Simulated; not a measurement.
**Structures of Nb$_{3}$Au: which is lowest?**

Plane-wave DFT with scalar-relativistic PAW potentials, cutoff 420 eV, Γ-centred meshes chosen by cell and gap, Gaussian smearing with energies taken to zero width. Every cell was relaxed (cell and atoms) in a run of its own, within the symmetry of its start. Functional: PBE.

Relaxed structures (starts from databases or built by putting these elements on another compound's sites):
A. P6_3/mmc, 8 atoms in the computed cell, a = 5.886 Å, c = 4.804 Å; sites (symmetry × multiplicity) Nb mm2 × 6, Au -6m2 × 2; start: built
B. Pm-3m, 4 atoms in the computed cell, a = 4.151 Å; sites (symmetry × multiplicity) Nb 4/mm.m × 3, Au m-3m × 1; start: built
C. Pm-3n, 8 atoms in the computed cell, a = 5.236 Å; sites (symmetry × multiplicity) Nb -4m.2 × 6, Au m-3. × 2; start: database

Problem. Rank them by energy. Could pressure change the order?

Solution.
```tsv
structure	group	E − E(lowest) (meV/atom)	V (Å³/atom)	gap on mesh (eV)
C	Pm-3n	0.0	17.95	0.00
B	Pm-3m	83	17.88	0.00
A	P6_3/mmc	138	18.02	0.00
```

C is lowest, 83 meV/atom under B. The two lowest differ in volume by under 3 %, too little for a first-order estimate of what pressure does to that pair (other pairs aren't weighed here); with rigid cells even 3 % in favour of the higher one would need about 25 GPa. Other structures may lie lower than all of these, and vibrations aren't counted.

Spin-orbit coupling is left out, which matters for the bands of heavy elements.

Run times: 3 timed runs behind this (PBE cell relaxation; inputs of 4 to 8 atoms) took 43 s to 2.8 min of wall time each, on one thread of Arm Neoverse V2 or Intel Xeon Platinum 8259CL (Skylake/Cascade Lake). Launch command: `dft run input.yaml --threads 1 --pin off --max-ram 2560MiB --backend cpu --events-out ev --progress --plain --runs-dir out`. The hosts were shared, and the program was a development build.
